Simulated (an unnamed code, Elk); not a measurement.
**Deep levels in CeSb**

```
CELL_PARAMETERS angstrom
0.00000 3.24314 3.24314
3.24314 0.00000 3.24314
3.24314 3.24314 0.00000
ATOMIC_POSITIONS crystal
Ce 0.00000 0.00000 0.00000
Sb 0.50000 0.50000 0.50000
```

Atoms are numbered in the order listed.

Structure from Materials Project entry mp-387 (possibly hypothetical), not relaxed further.

Where the f shell is localised, expect the real compound to differ from this run without U.

Runs of this kind can end on a higher state of the open shell or of the magnetic order, so this needn't be the ground state of the method.

Level of theory: Elk 11.2.3 with local patches, DFT, PBE, all-electron APW+lo, Dirac cores, scalar-relativistic bands.

Settings: a Γ-centred 8×8×8 k mesh, Fermi–Dirac smearing of 0.0816 eV, R·Kmax = 8 on the mean sphere radius, lmax = 10, spin-polarised from start moments Ce1 up, ending with a cell moment of 0.89 μB; the unnamed code's LAPW agrees with Elk's plain run of this crystal in finding no gap and within 0.2 μB a magnetic atom in the moment (where the two part, Elk's levels and gaps are left out).

Levels are Kohn–Sham eigenvalues in eV below the Fermi level. Cores are solved by the Dirac equation on point nuclei, without Breit or QED terms; the bands are scalar-relativistic. These are initial-state values: measured binding energies are usually larger (except deep s levels of the heaviest atoms), while splittings and shifts carry over better.

Sb2 (sphere radius 2.60 bohr, 49.15 e inside): 1s 30279.7, 2s 4601.6, 2p1/2 4304.5, 2p3/2 4052.7, 3s 897.77, 3p1/2 776.36, 3p3/2 729.89, 3d3/2 515.59, 3d5/2 505.93, 4s 143.20, 4p1/2 102.16, 4p3/2 93.57

(1) List the core levels of Ce1.

(2) What are the spin–orbit splittings of the core shells of Ce1?

## Answers

(1) 1s 40230.4, 2s 6433.8, 2p1/2 6073.8, 2p3/2 5627.2, 3s 1380.80, 3p1/2 1228.42, 3p3/2 1140.65, 3d3/2 874.40, 3d5/2 855.55, 4s 274.67, 4p1/2 218.09, 4p3/2 199.24, 4d3/2 106.38, 4d5/2 103.07.

(2) 2p 446.6 eV, 3p 87.8 eV, 3d 18.9 eV, 4p 18.8 eV, 4d 3.3 eV.

Wall time with 2 atoms in the input: unnamed code, 71 s, on one thread (processor not recorded). Time covers all that its run computed. The unnamed code was a development build.
